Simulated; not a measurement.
A surface is cut from this relaxed crystal of ZrSi2:

```
CELL_PARAMETERS angstrom
1.83713 -7.28295 0.00000
1.83713 7.28295 0.00000
0.00000 0.00000 3.65677
ATOMIC_POSITIONS crystal
Zr 0.89528 0.10472 0.75000
Zr 0.10472 0.89528 0.25000
Si 0.55396 0.44604 0.75000
Si 0.44604 0.55396 0.25000
Si 0.25023 0.74977 0.75000
Si 0.74977 0.25023 0.25000
```

Miller indices refer to the conventional cell of Cmcm (No. 63), a = 3.674 Å, b = 14.566 Å, c = 3.657 Å, α = 90.00°, β = 90.00°, γ = 90.00°.

The (010) slab of 9 planes, 10.3 Å thick with 15 Å of vacuum as cut; outer planes Zr (top) and Zr (bottom).

Computed with DFT PBEsol, scalar-relativistic, plane waves, PAW. Plane waves to 420 eV, a k mesh through Γ of 10×10×1 on the computed 10-atom cell and Gaussian smearing (0.10 eV); no spin polarisation. The cell repeats along c with a dipole correction in the vacuum.

The slab isn't stoichiometric (Zr2Si3), so its surface energy depends on the chemical potentials; it is given with the excess atoms taken from the element's standard state, a limit at which the compound may itself be unstable, so the figure can be too low.

Results for the relaxed slab:

```
Surface energy with the excess atoms taken from the elements : 1.19 J/m²
Work function                                                : 3.36 eV
```

Relaxation lowers the energy by 0.201 J/m² a face; the largest move is 0.159 Å.

| plane (bottom to top) | atoms | spacing to next, bulk (Å) | relaxed (Å) | change (%) | rumpling (Å) |
| --- | --- | --- | --- | --- | --- |
| 1 | Zr | 0.739 | 0.423 | -42.8 | 0.000 |
| 2 | Si | 1.572 | 1.667 | +6.0 | 0.000 |
| 3 | Si | 0.739 | 0.807 | +9.2 | 0.000 |
| 4 | Zr | 2.116 | 2.113 | -0.2 | 0.000 |
| 5 | Si2 | 2.116 | 2.113 | -0.2 | 0.020 |
| 6 | Zr | 0.739 | 0.807 | +9.2 | 0.000 |
| 7 | Si | 1.572 | 1.667 | +6.0 | 0.000 |
| 8 | Si | 0.739 | 0.423 | -42.8 | 0.000 |
| 9 | Zr |  |  |  | 0.000 |

Cost: 6 of the runs behind this (inputs of 2 to 10 atoms) needed 0.85 s to 14 min of wall time each (median 1.9 min), on 1 to 4 threads of Intel Xeon at 2.5 GHz (Skylake/Cascade Lake), where recorded. Of these: PBEsol single point (2 runs, 6 to 10 atoms), 68 s to 2.6 min each on one thread; PBEsol cell relaxation (6 atoms), 9 min on one thread; PBEsol relaxation (10 atoms), 14 min on one thread. The times give a sense of scale, and aren't a controlled comparison. Some hosts were shared with other jobs. The program was a development build.
